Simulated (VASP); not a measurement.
# InP: infrared activities and static dielectric tensor

InP, F-43m (no. 216), 2 atoms in the cell. LDA, infrared activities and static dielectric tensor; PAW potentials In_d, P (LDA set).

Geometry: relaxed with this functional.

## Input

INCAR:
```
ALGO = Normal
EDIFF = 1E-8
ENCUT = 460
GGA = CA
IBRION = 8
ISMEAR = 0
KPAR = 2
LASPH = True
LCHARG = False
LEPSILON = True
LREAL = False
LWAVE = False
NELM = 120
NSW = 1
PREC = Accurate
SIGMA = 0.02
```

KPOINTS:
```
Automatic mesh
0
Gamma
  14 14 14
  0 0 0
```

POSCAR:
```
InP
1.0
    0.0000000000      2.9142224923      2.9142224923
    2.9142224923      0.0000000000      2.9142224923
    2.9142224923      2.9142224923      0.0000000000
In P
1 1
Direct
    0.0000000000      0.0000000000      0.0000000000
    0.7500000000      0.7500000000      0.7500000000
```

Commands:
```
cat potpaw_LDA.64/In_d/POTCAR potpaw_LDA.64/P/POTCAR > POTCAR
mpirun -np 2 vasp_std > vasp.out
```

## Result

- Static dielectric constant, mean: 15.06
- Ion-clamped dielectric constant, mean: 12.32
- Lowest optical mode (cm⁻¹, negative if imaginary): 303

Zone-centre modes:

| cm⁻¹ | infrared activity (e²/amu) |
|---|---|
| 302.8 | 0.253 |
| 302.8 | 0.253 |
| 302.8 | 0.253 |

Born effective charges (e):

| atom | xx | yy | zz | largest off-diagonal |
|---|---|---|---|---|
| In1 | 2.48 | 2.48 | 2.48 | 0.00 |
| P2 | -2.48 | -2.48 | -2.48 | 0.00 |

Limits: this functional's small gap, on a mesh that holds the zone centre, inflates the dielectric response, so the values lie over the material's own; the cell was relaxed beforehand at a higher cutoff and on a dense mesh; whether these settings would do for relaxing it wasn't tried.

VASP 6.6.1 took 1211 s on 2 cores (Intel Xeon Platinum 8488C (Sapphire Rapids)), a shared host.
